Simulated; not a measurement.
The system is ScB2.

```xyz
3
Lattice="3.1500 0.0000 0.0000 -1.5750 2.7280 0.0000 0.0000 0.0000 3.5200" Properties=species:S:1:pos:R:3 pbc="T T T"
Sc    0.0000    0.0000    0.0000
B     1.5750    0.9093    1.7600
B     0.0000    1.8187    1.7600
```

Base run:

```yaml
Program: an electronic-structure code
Functional: PBEsol
Potentials_or_basis: built-in PAW
Cutoff: "420 eV (not typed: the program's choice for these potentials)"
k_mesh: 10 × 10 × 8
Occupations: fermi-dirac, width 0.05 eV
Spin: no spin polarisation
Hubbard_terms: Sc d U = 2 eV
```

Its results: band gap on the k mesh none (metal or under the smearing width); pressure -2.3 GPa.

Q: The run is repeated on the same cell with these changes: hubbard terms from Sc d U = 2 eV to Sc d U = 6 eV. What comes out?

A: Band gap on the k mesh none (metal or under the smearing width); pressure 3.4 GPa.

Caveats: U without spin polarisation on a metal has little footing; the PAW data sets come from PBE, with cores solved anew for the run's functional, which leaves a small shift of forces and pressure; the U is typed as a test and isn't derived for this compound.

Time and hardware: of two timed runs behind this (PBEsol+U band structure; inputs of 3 atoms), the shorter took 1.2 s of wall time and the longer 1.3 s, on 2 threads of AMD EPYC 9R45 (Zen 5). The hosts were shared, so the times are rough. The program was a development build.
